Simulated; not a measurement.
## LaNiC2: single point with PBE

The system is LaNiC2.

```
CELL_PARAMETERS angstrom
3.99680 0.00000 0.00000
0.00000 2.26940 3.05973
0.00000 -2.26940 3.05973
ATOMIC_POSITIONS crystal
La 0.00000 0.00054 0.00054
Ni 0.50000 0.61158 0.61158
C 0.50000 0.15180 0.45108
C 0.50000 0.45108 0.15180
```

The cell is a database's computed one.

* Program: an electronic-structure code
* Task: single point
* Functional: PBE
* Potentials or basis: built-in PAW
* Cutoff: 420 eV (not typed: the program's choice for these potentials)
* k mesh: 7 × 7 × 7
* Occupations: gaussian, width 0.024 eV
* Spin: collinear spin, ferromagnetic start
* Starting moments: [0.0, 1.0, 0.0, 0.0] μB

```json
{
 "Pressure": "1.5 GPa",
 "Largest force": "0.114 eV/Å",
 "Band gap on the k mesh": "none (metal or under the smearing width)",
 "Net moment": "0.00 μB per cell",
 "Absolute moment": "0.00 μB per cell"
}
```

Forces on the atoms (eV/Å):
```
La   0.000  0.000 -0.005
Ni   0.000  0.000  0.029
C    0.000 -0.113 -0.012
C    0.000  0.113 -0.012
```

Stress tensor (GPa, compression positive):
```
0.64 0.00 0.00
0.00 2.59 0.00
0.00 0.00 1.32
```

Levels at points of the mesh, in eV from the Fermi level:
Spin up:
```tsv
k point	band 16	band 17	band 18	band 19	band 20	band 21
(0.00, 0.00, 0.00)	-2.29	-1.72	-1.03	0.30	0.46	0.86
```
Spin down:
```
           k point  band 16  band 17  band 18  band 19  band 20  band 21
(0.00, 0.00, 0.00)    -2.29    -1.72    -1.03     0.30     0.46     0.86
```

Wall time 20 s on 2 threads of Intel(R) Xeon(R) Platinum 8259CL CPU @ 2.50GHz (Skylake/Cascade Lake), with other jobs on the host, peak memory 0.55 GiB.

Caveat: the starting moments weren't kept. Spin-orbit coupling is left out, which matters for the levels of La.
